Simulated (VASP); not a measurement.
Set up this calculation in VASP 6.6.1, as the native input.

* Task: single point
* Functional: PBEsol
* Potentials or basis: VASP PAW PBE potentials, release 64 (Ti_sv, Au)
* Cutoff: 520 eV
* k mesh: 14 × 14 × 14
* Occupations: gaussian, width 0.1 eV
* Spin: no spin polarisation
* Dipole correction: no
* Further INCAR settings: ALGO = Fast; EDIFF = 1e-06; NBANDS = 18

The structure of TiAu lies in POSCAR:

```
TiAu
1.0
    3.2821922274      0.0000000000      0.0000000000
    0.0000000000      3.1837327543      0.0000000000
    0.0000000000      0.0000000000      3.1837327543
Ti Au
1 1
Direct
    0.5000000000      0.5000000000      0.5000000000
    0.0000000000      0.0000000000      0.0000000000
```

Measurements of this composition are mostly on another form, of space group No. 51.

The cell isn't the ideal one: uniaxial strain along a, b, c and atoms relaxed: +2.0 %.

One way to write it, as run:

INCAR

```
ALGO = Fast
EDIFF = 1E-6
ENCUT = 520
GGA = PS
ISIF = 2
ISMEAR = 0
LASPH = True
LCHARG = True
LELF = True
LREAL = False
LVHAR = True
LWAVE = False
NBANDS = 18
NELM = 100
PREC = Accurate
SIGMA = 0.1
```

KPOINTS

```
k-points
0
Gamma
  14 14 14
```

Potentials or basis: VASP PAW PBE potentials, release 64 (Ti_sv, Au).

Command:

```bash
$ cat potpaw_PBE.64/Ti_sv/POTCAR potpaw_PBE.64/Au/POTCAR > POTCAR
$ mpirun -np 1 vasp_std > vasp.out
```

It gave:

```json
{
  "Pressure": "0.0 GPa",
  "Band gap on the k mesh": "none (metal or under the smearing width)"
}
```

Caveat: the PAW data sets were made with another functional, which shifts forces and pressure a little.

Wall time 3.2 min on 1 thread of Intel(R) Xeon(R) Platinum 8375C CPU @ 2.90GHz (Ice Lake) (shared host), peak memory 0.29 GiB.
